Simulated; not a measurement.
The system is Te2Mo, a slab with vacuum.

```
Te Mo
1.0
     3.56023    0.00000    0.00000
    -1.78012    3.08325    0.00000
     0.00000    0.00000   17.52406
Te Mo
2 1
Direct
  0.33333 0.66667 0.10214
  0.33333 0.66667 0.89786
  0.00000 0.00000 0.00000
```

Base run:

```yaml
Program: an electronic-structure code
Functional: r2SCAN
Potentials_or_basis: all-electron LAPW, scalar-relativistic
Cutoff: 239 eV
Density_cutoff: 958 eV
Basis_error_allowed: 0.002 eV/atom
k_mesh: 9 × 9 × 2
Occupations: fermi-dirac, width 0.05 eV
Spin: no spin polarisation
```

Its results: band gap on the k mesh 1.12 eV, direct; largest force 0.007 eV/Å.

Q: The run is repeated on the same cell with these changes: functional from r2SCAN to LDA. What comes out?

A: Band gap on the k mesh 1.04 eV, direct; largest force 0.418 eV/Å.

Caveats: spin-orbit coupling is left out, which moves the levels of the heavy elements.

Not every run made on this cell is shown here.

Wall times with 3 atoms in the input: LDA band structure, 70 s; r2SCAN band structure, 83 s. They ran on 2 threads of Arm Neoverse V1. The times give a sense of scale, and aren't a controlled comparison. The hosts were shared with other jobs. The program was a development build.
